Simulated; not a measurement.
# Cd₃P₂: generalised stacking fault

Method: DFT PBE, scalar-relativistic, plane waves, PAW. Settings: plane waves to 420 eV, k-mesh 6×6×3 (Γ-centred), Gaussian smearing 0.15 eV. No spin polarisation. Energies are free energies at this smearing, counted from the undisturbed cell; pressure is positive in compression.

Zero of the scan (relaxed at this level; it needn't be the usual structure):

```yaml
crystal:
  lattice:
    - [0.00000, -6.25335, 0.00000]
    - [0.00000, 0.00000, -6.25335]
    - [12.50669, 0.00000, 0.00000]
  atoms:
    - { symbol: Cd, position: [0.50000, 0.50000, 0.56250] }
    - { symbol: Cd, position: [0.50000, 0.50000, 0.06250] }
    - { symbol: Cd, position: [0.50000, 0.00000, 0.56250] }
    - { symbol: Cd, position: [0.50000, 0.00000, 0.06250] }
    - { symbol: Cd, position: [0.00000, 0.50000, 0.81250] }
    - { symbol: Cd, position: [0.00000, 0.50000, 0.31250] }
    - { symbol: Cd, position: [0.00000, 0.50000, 0.56250] }
    - { symbol: Cd, position: [0.00000, 0.50000, 0.06250] }
    - { symbol: Cd, position: [0.00000, 0.00000, 0.81250] }
    - { symbol: Cd, position: [0.00000, 0.00000, 0.31250] }
    - { symbol: Cd, position: [0.50000, 0.00000, 0.81250] }
    - { symbol: Cd, position: [0.50000, 0.00000, 0.31250] }
    - { symbol: P, position: [0.75000, 0.75000, 0.68750] }
    - { symbol: P, position: [0.75000, 0.75000, 0.18750] }
    - { symbol: P, position: [0.25000, 0.25000, 0.68750] }
    - { symbol: P, position: [0.25000, 0.25000, 0.18750] }
    - { symbol: P, position: [0.25000, 0.75000, 0.93750] }
    - { symbol: P, position: [0.25000, 0.75000, 0.43750] }
    - { symbol: P, position: [0.75000, 0.25000, 0.93750] }
    - { symbol: P, position: [0.75000, 0.25000, 0.43750] }
```

The cut lies on the cell's a–b face, a (1 0 0) plane (indices in the standard cell, whose axes needn't be the Cartesian ones shown) of area 39.10 Å², between layers 1.56 Å apart. Vector c is tilted by f times 1·a + 0·b (length 6.253 Å) with the atoms' Cartesian places fixed: one unrelaxed fault a cell. The cell is metallic on the mesh throughout.

Task: Over the sampled range (0.0000 to 0.4000), is the undisturbed cell the lowest point?

Result: Yes, every other sampled point lies higher.

The scan:

| f | γ (mJ/m²) |
| --- | --- |
| 0.0000 | 0 |
| 0.1000 | 273 |
| 0.2000 | 839 |
| 0.4000 | 668 |

Cost: 4 runs of about 29 core-minutes in all, on Arm Neoverse V2 (shared hosts).